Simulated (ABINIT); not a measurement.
The system is TlBi2.

```
CELL_PARAMETERS angstrom
5.70866 0.00000 0.00000
-2.85433 4.94385 0.00000
0.00000 0.00000 3.39376
ATOMIC_POSITIONS crystal
Bi 0.33333 0.66667 0.50000
Bi 0.66667 0.33333 0.50000
Tl 0.00000 0.00000 0.00000
```

The cell is a database's computed one.

Base run:

```yaml
Program: ABINIT 10.8.3 (patched build)
Functional: r2SCAN
Potentials_or_basis: unnamed-code PAW PBE default generated set, frozen core
Cutoff: 490 eV
k_mesh: 5 × 5 × 6
Occupations: fermi-dirac, width 0.05 eV
Spin: no spin polarisation
```

Its results: band gap on the k mesh none (metal or under the smearing width); pressure 0.0 GPa.

The run is repeated on the same cell with these changes: potentials or basis from unnamed-code PAW PBE default generated set, frozen core to PseudoDojo NC SR PBE v0.4.1 standard; cutoff from 490 eV to 1088 eV. What comes out?

Band gap on the k mesh none (metal or under the smearing width); pressure -0.8 GPa.

Caveats: spin-orbit coupling is left out, which moves the levels of the heavy elements; the PAW data sets were made with another functional, which shifts forces and pressure a little (some runs); a meta-GGA on potentials with a model core is unreliable (some runs); the potentials were made for another functional, which shifts forces and pressure (some runs).

Of two timed runs behind this (r2SCAN single point; inputs of 3 atoms), the shorter took 47 s of wall time and the longer 4.3 min, on 4 MPI ranks of Intel Xeon 6975P-C (Granite Rapids). Launch command: `mpirun --bind-to none -np 4 abinit run.abi > log 2>&1`. The hosts were shared with other jobs, which can slow a run.
